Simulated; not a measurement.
Compressing BeSO4: a fit and a missing row

BeSO4, I-4, a = 4.493 Å, c = 6.915 Å. The structure is a COD entry; whether it is the stable form wasn't checked. The program: r2SCAN, PAW, 500 eV, Γ-centred 8×8×8 mesh on 6 atoms, Gaussian smearing 0.02 eV; no spin polarisation. Shape and atoms are relaxed at each volume; pressure is positive in compression.

| V (Å³/atom) | P (GPa) |
| --- | --- |
| 10.934 | ? |
| 11.283 | 1.06 |
| 11.632 | -0.02 |
| 11.981 | -0.95 |
| 12.330 | -1.76 |

Take V0 = 11.632 Å³/atom, count pressures from its P0 = -0.02 GPa, fit the third-order Birch–Murnaghan form to the other rows, and predict the missing pressure.

With the Eulerian strain f = ½[(V0/V)^(2/3) − 1] and y = (P − P0)/[3f(1 + 2f)^(5/2)], the form is the line y = B0 + 1.5 B0 (B0′ − 4) f. Rows (f, y): 0.01026, 33.4; -0.00976, 33.4; -0.01905, 33.6. Means f = -0.006183, y = 33.467; Σ(Δf)² = 0.0004487, ΣΔfΔy = -0.002573; the slope is their ratio. y = 33.43 − 5.735 f GPa, so B0 = 33.4 GPa and B0′ = 4 + 2 × (-5.735)/(3 × 33.43) = 3.89. At V = 10.934, f = 0.02106, y = 33.31 and P = 2.31 GPa. The run gave 2.30 GPa, so the fit is 0.01 GPa too high, a small miss on the scale of the series. The form still works here, 33 % of the fitted range beyond its end.

Cost: 5 runs of about 14 core-minutes in all, on Arm Neoverse V2 (shared hosts).